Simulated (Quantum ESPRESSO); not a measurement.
AlAs:

```xyz
2
Lattice="0.0000 2.8304 2.8304 2.8304 0.0000 2.8304 2.8304 2.8304 0.0000" Properties=species:S:1:pos:R:3 pbc="T T T"
As    4.2456    4.2456    4.2456
Al    0.0000    0.0000    0.0000
```

Base run:

- Program: Quantum ESPRESSO 7.5
- Functional: BLYP
- Potentials or basis: PseudoDojo 0.4.1 SR PBE standard
- Cutoff: 1143 eV
- Density cutoff: 4572 eV
- k mesh: 6 × 6 × 6, shifted
- Occupations: fermi-dirac, width 0.05 eV
- Spin: no spin polarisation

Its results: pressure 5.1 GPa; electronic dielectric tensor (diagonal) 8.72.

Task: The run is repeated on the same cell with these changes: functional from BLYP to PBE. What comes out?

Result: Pressure 2.6 GPa; electronic dielectric tensor (diagonal) 9.28.

PBE binds more tightly than BLYP, so the same cell stands under less pressure.

Caveats: the potentials were made for another functional, which shifts forces and pressure (some runs); the cell is more than 3 GPa from zero pressure, which shifts response properties (some runs).

Timing: of two timed runs behind this (inputs of 2 atoms), the shorter took 12 min of wall time and the longer 13 min, on one thread of Intel Xeon at 2.5 GHz (Skylake/Cascade Lake). The hosts were shared with other jobs.
